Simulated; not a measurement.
## Two states of FeBiO3

```
Bi Fe O
1.0
     0.00000    3.22327    9.26699
     5.58286    0.00000    0.00000
     0.00000   -3.22327    4.63349
Bi Fe O
4 4 12
Direct
  0.00000 0.00000 0.00000
  0.50000 0.50000 0.00000
  0.00000 0.50000 0.50000
  0.50000 0.00000 0.50000
  0.22153 0.00000 0.22153
  0.72153 0.50000 0.22153
  0.22153 0.50000 0.72153
  0.72153 0.00000 0.72153
  0.46179 0.93960 0.93599
  0.96179 0.43960 0.93599
  0.16869 0.76730 0.52219
  0.66869 0.26730 0.52219
  0.22909 0.29310 0.40139
  0.72909 0.79310 0.40139
  0.22909 0.20690 0.90139
  0.72909 0.70690 0.90139
  0.46179 0.56040 0.43599
  0.96179 0.06040 0.43599
  0.16869 0.73270 0.02219
  0.66869 0.23270 0.02219
```

Method: PBE, with U = 5.68 eV and J = 0.94 eV on Fe d (all-electron-ortho-atomic projectors); PAW, plane waves to 420 eV, 3×3×4 (shifted by 0, 0.5, 0 steps) mesh, gaussian occupations (width 0.0288 eV), atoms fixed.

State A: Fe5 up, Fe6 up, Fe7 up, Fe8 down (collinear spin). State B: Fe5 up, Fe6 up, Fe7 down, Fe8 down (collinear spin).

Task: Compare the two self-consistent states.

Result: State B is lower by 24.2 meV an atom at zero smearing.

| state | free energy (meV/atom) | largest moment in a small sphere (μB) | net moment (μB/cell) | gap on mesh (eV) | pressure (GPa) | largest force (eV/Å) |
| --- | --- | --- | --- | --- | --- | --- |
| A | 24.2 | 3.91 | 10.00 | 1.55 | 6.2 | 0.32 |
| B | 0.0 | 3.81 | 0.00 | 2.51 | 5.5 | 0.25 |

Origin: a database entry at a rescaled volume. Caveats: an odd or shifted mesh can miss the band edges, so this level's true gap may be smaller; no spin-orbit coupling, which can shift this gap by tenths of an eV; gaps of Fe, Co and Ni magnets come out low on these datasets.

Timing: of two timed runs behind this (inputs of 20 atoms), the shorter took 57 s of wall time and the longer 60 s, on 4 threads (processor not recorded). The program was a development build.
